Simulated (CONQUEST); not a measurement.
## AlN: equation of state with PBE

Crystal: AlN.

```
Al N
1.0
     3.11300    0.00000    0.00000
     0.00000    4.98100    0.00000
     0.00000    0.00000    5.39187
Al N
4 4
Direct
  0.00000 0.50000 0.33333
  0.50000 0.50000 0.83333
  0.00000 0.00000 0.66667
  0.50000 0.00000 0.16667
  0.00000 0.88000 0.33333
  0.50000 0.88000 0.83333
  0.00000 0.38000 0.66667
  0.50000 0.38000 0.16667
```

```
Program             : CONQUEST 1.3
Task                : equation of state
Functional          : PBE
Potentials or basis : PseudoDojo NC PBE, DZ, grid of 36 × 60 × 60 points
k mesh              : 9 × 6 × 5
Occupations         : fermi-dirac, width 0.05 eV
Spin                : no spin polarisation
Solver              : diagonalisation
SCF tolerance       : 1e-06
```

- Equilibrium volume: 11.07 Å³/atom (rough: see the caveat)
- Bulk modulus at fixed shape and positions: 190 GPa (rough)

Energy against volume, from the lowest point:
```tsv
volume (Å³/atom)	energy (meV/atom)
9.824	95.31
10.033	64.15
10.242	40.15
10.451	22.09
10.660	9.23
10.869	1.96
11.078	0.00
```

All runs of the series together: 14 min on 1 thread of Intel(R) Xeon(R) Platinum 8259CL CPU @ 2.50GHz (Skylake/Cascade Lake), on a shared host.

Caveat: the atomic basis is small; the fit is doubtful: noisy points or a state that changes with volume; the minimum lies near or beyond the end of the volumes run; the cell was scaled at fixed shape and fractional positions, which overstates the stiffness of a crystal with free parameters, most of all of layers and chains; the basis of atomic orbitals isn't converged, which shifts pressures, moduli and gaps.
